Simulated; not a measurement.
Runs of the program on BeNi. Symmetry: Pm-3m, No. 221, cubic system. The conventional cell has a = 2.587 Å, b = 2.587 Å, c = 2.587 Å, α = 90.00°, β = 90.00°, γ = 90.00°. Ni (site symmetry m-3m) has 8 Be at 2.24 Å as nearest neighbours. Around Be (site symmetry m-3m) lie 8 Ni at 2.24 Å. The cell comes from a database or a generator and needn't be the stable form of this composition.

| spin | fixed moment (μB) | k mesh | gap on the mesh (eV) | pressure (GPa) | moment (μB) |
| --- | --- | --- | --- | --- | --- |
| collinear, ferromagnetic start | 1.2 | 9 × 9 × 9 | - | 8.6 | 1.20 |
| collinear, ferromagnetic start | 1.0 | 9 × 9 × 9 | - | 6.1 | 1.00 |
| collinear, ferromagnetic start | 0.8 | 9 × 9 × 9 | - | 3.8 | 0.80 |
| collinear, ferromagnetic start | 0.5 | 9 × 9 × 9 | - | 1.1 | 0.50 |
| collinear, ferromagnetic start | 2.0 | 9 × 9 × 9 | - | (a) | 2.00 |
| collinear, ferromagnetic start | - | 10 × 10 × 10 | none | -0.6 | 0.00 |
| off | - | 10 × 10 × 10 | none | -0.6 | - |
| collinear, ferromagnetic start | 0.2 | 9 × 9 × 9 | - | -0.4 | 0.20 |
| collinear, program default start | 0.0 | 9 × 9 × 9 | - | -0.8 | 0.00 |
| collinear, random start | - | 10 × 10 × 10 | none | -0.6 | 0.00 |
| collinear, ferromagnetic start | 1.5 | 9 × 9 × 9 | - | (b) | 1.50 |

Alike in all rows: task single point; level PBEsol; potentials or basis built-in PAW; cell as given; cutoff (eV) 420; smearing fermi-dirac 0.05 eV.

Task: Estimate the missing entries.

Result: (a) 21.8; (b) 12.8.

Caveats: the PAW data sets come from PBE, with cores solved anew for the run's functional, which leaves a small shift of forces and pressure; the total moment is fixed, so each spin has its own Fermi level (some runs); the thresholds are loose for stress (some runs); the starting moments weren't kept (some runs).

A gap of «none» marks a metal or a gap under the smearing width.

Cost: 11 timed runs behind this (PBEsol single point; inputs of 2 atoms) took 0.51 to 1.9 s of wall time each (median 0.91 s), on 2 threads of Arm Neoverse V2. Launch command: `dft run input.yaml --threads 2 --pin off --max-ram 5632MiB --backend cpu --events-out ev --progress --plain --runs-dir out`. The hosts were shared, and the program was a development build.
